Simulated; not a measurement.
BiBrO:

```
Bi Br O
1.0
     3.91600    0.00000    0.00000
     0.00000    3.91600    0.00000
     0.00000    0.00000    8.07700
Bi Br O
2 2 2
Direct
  0.50000 0.00000 0.84600
  0.00000 0.50000 0.15400
  0.50000 0.00000 0.34700
  0.00000 0.50000 0.65300
  0.50000 0.50000 0.00000
  0.00000 0.00000 0.00000
```

Base run:

- Program: an electronic-structure code
- Functional: PBEsol
- Potentials or basis: built-in PAW
- Cutoff: 420 eV
- Density cutoff: 1680 eV
- k mesh: 7 × 7 × 4
- Occupations: fermi-dirac, width 0.05 eV
- Spin: no spin polarisation

Its results: band gap on the k mesh 2.08 eV, indirect (least direct gap 2.27 eV); pressure 0.0 GPa; largest force 0.158 eV/Å.

Task: The run is repeated on the same cell with these changes: functional from PBEsol to LDA. What comes out?

Result: Band gap on the k mesh 2.05 eV, indirect (least direct gap 2.21 eV); pressure -2.6 GPa; largest force 0.192 eV/Å.

LDA binds more tightly than PBEsol, so the same cell stands under less pressure.

Caveats: spin-orbit coupling is left out, which as a rule narrows the gap of such compounds by several tenths of an eV; the PAW data sets come from PBE, with cores solved anew for the run's functional, which leaves a small shift of forces and pressure.

Not every run made on this cell is shown here.

Wall time of the runs with 6 atoms in the input: LDA band structure, 15 s; PBEsol band structure, 15 s. They ran on 2 threads of Arm Neoverse V1. Launch command: `dft run input.yaml --threads 2 --pin off --max-ram 5632MiB --backend cpu --events-out ev --progress --plain --runs-dir out`. Each time covers all that its run computed. The hosts were shared, and the program was a development build.
